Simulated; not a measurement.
# Ti2CN: the cost of one run

Computed with an electronic-structure code (DFT PBE, scalar-relativistic, plane waves, PAW, unless a step's input says otherwise).

The COD entry's cell or inner coordinates are ideal or old and differ from later refinements, so a difference from it is no clean test against experiment.

1 further run of the same task is left out (set aside as unsound or not needed).

## (1) The starting structure

It takes space group Fm-3m (No. 225, cubic). Conventional cell: a = 4.333 Å, b = 4.333 Å, c = 4.333 Å, α = 90.00°, β = 90.00°, γ = 90.00°. Ti (site symmetry m-3m) has 6 C at 2.17 Å as nearest neighbours. Around C (site symmetry m-3m) lie 6 Ti at 2.17 Å.

Structure file:

```cif
data_structure
_symmetry_space_group_name_H-M 'P 1'
_symmetry_Int_Tables_number 1
_cell_length_a 3.0638
_cell_length_b 3.0638
_cell_length_c 3.0638
_cell_angle_alpha 60.000
_cell_angle_beta 60.000
_cell_angle_gamma 60.000
_cell_volume 20.34
loop_
_atom_site_label
_atom_site_type_symbol
_atom_site_fract_x
_atom_site_fract_y
_atom_site_fract_z
_atom_site_occupancy
Ti1 Ti 0.00000 0.00000 0.00000 1
C1 C 0.50000 0.50000 0.50000 1
```

It is the result of an earlier relaxation at this level (volume 10.17 Å³/atom; gap on the mesh: none (metal)).

## (2) Building the 3/3 superlattice along [111]

m/n counts planes of the exchanged element. Cell and atoms relax; the formation energy counts from both relaxed end members (-1376.1356 eV an atom, and -1443.5538 eV an atom for TiN).

The cell holds 6 Ti, 3 C, 3 N: a = 3.033 Å, b = 3.033 Å, c = 14.861 Å, α = 90.00°, β = 90.00°, γ = 120.00°.

## (3) The relaxation run

Contents of input.yaml:

```yaml
crystal:
  lattice:
    - [3.0334203361, 0.0, 0.0]
    - [-1.5167101681, 2.6270190714, 0.0]
    - [0.0, 0.0, 14.8606639977]
  atoms:
    - { symbol: Ti, position: [0.0, 0.0, 0.0] }
    - { symbol: C, position: [0.0, 0.0, 0.25] }
    - { symbol: Ti, position: [0.3333333333, 0.6666666667, 0.1666666667] }
    - { symbol: C, position: [0.6666666667, 0.3333333333, 0.0833333333] }
    - { symbol: Ti, position: [0.6666666667, 0.3333333333, 0.3333333333] }
    - { symbol: C, position: [0.3333333333, 0.6666666667, 0.4166666667] }
    - { symbol: Ti, position: [0.0, 0.0, 0.5] }
    - { symbol: "N", position: [0.0, 0.0, 0.75] }
    - { symbol: Ti, position: [0.3333333333, 0.6666666667, 0.6666666667] }
    - { symbol: "N", position: [0.6666666667, 0.3333333333, 0.5833333333] }
    - { symbol: Ti, position: [0.6666666667, 0.3333333333, 0.8333333333] }
    - { symbol: "N", position: [0.3333333333, 0.6666666667, 0.9166666667] }
basis:
  ecutwfc: 420
kpoints:
  mp_grid: { grid: [12, 12, 4] }
hamiltonian:
  xc: pbe
scf:
  occupations: { method: gaussian, width: 0.1 }
output:
  forces: true
  stress: true
  eigenvalues: true
  populations: true
relax:
  adjacent_minimum: "off"
  f_tol: 0.01
  max_steps: 45
  cell: { stress_tol: 0.05 }
```

On the command line:

```console
$ dft run input.yaml --threads 2 --pin off --max-ram 5120MiB --backend cpu --events-out ev --progress --plain --runs-dir out
```

Q: Estimate wall time and peak memory on 2 threads of Intel Xeon at 2.50GHz (Skylake/Cascade Lake), shared host.

About 3.6 min, with a peak of 0.74 GiB.
